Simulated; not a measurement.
Crystal: TbBi.

```
Bi Tb
1.0
     0.00000    3.14000    3.14000
     3.14000    0.00000    3.14000
     3.14000    3.14000    0.00000
Bi Tb
1 1
Direct
  0.50000 0.50000 0.50000
  0.00000 0.00000 0.00000
```

Alike in all runs: program unnamed; functional PBEsol; potentials or basis built-in PAW; cutoff 420 eV (not typed: the program's choice for these potentials); k mesh 7 × 7 × 7; occupations fermi-dirac, width 0.05 eV.

The same cell was started in several ways:

| start | free energy over the lowest (meV/atom) | net moment (μB) | site or absolute moments (μB) | gap |
| --- | --- | --- | --- | --- |
| no spin polarisation | 2697.4 | - | - | none (metal or under the smearing width) |
| collinear spin, ferromagnetic start of up to 7.5 μB | 0.0 | 5.90 | Bi -0.02; Tb +5.84 | none (metal or under the smearing width) |
| collinear spin, random start of up to 3.32 μB | 0.0 | 5.90 | Bi -0.02; Tb +5.84 | none (metal or under the smearing width) |
| collinear spin, ferromagnetic start of up to 6 μB | 0.0 | 5.90 | Bi -0.02; Tb +5.84 | none (metal or under the smearing width) |

Allowing spin polarisation gains 2697 meV/atom. A still lower state may exist.

Caveats: spin-orbit coupling is left out, which moves the levels of the heavy elements; without U or exact exchange the f levels are misplaced, which can close gaps and shift moments and volumes; the magnetic or orbital state may not be the lowest (some runs).

Timing: 4 timed runs behind this (PBEsol single point; inputs of 2 atoms) needed 1.2 to 8.3 s of wall time each, on 2 threads of Arm Neoverse V2. Launch command: `dft run input.yaml --threads 2 --pin off --max-ram 5632MiB --backend cpu --events-out ev --progress --plain --runs-dir out`. The hosts were shared, and the program was a development build.
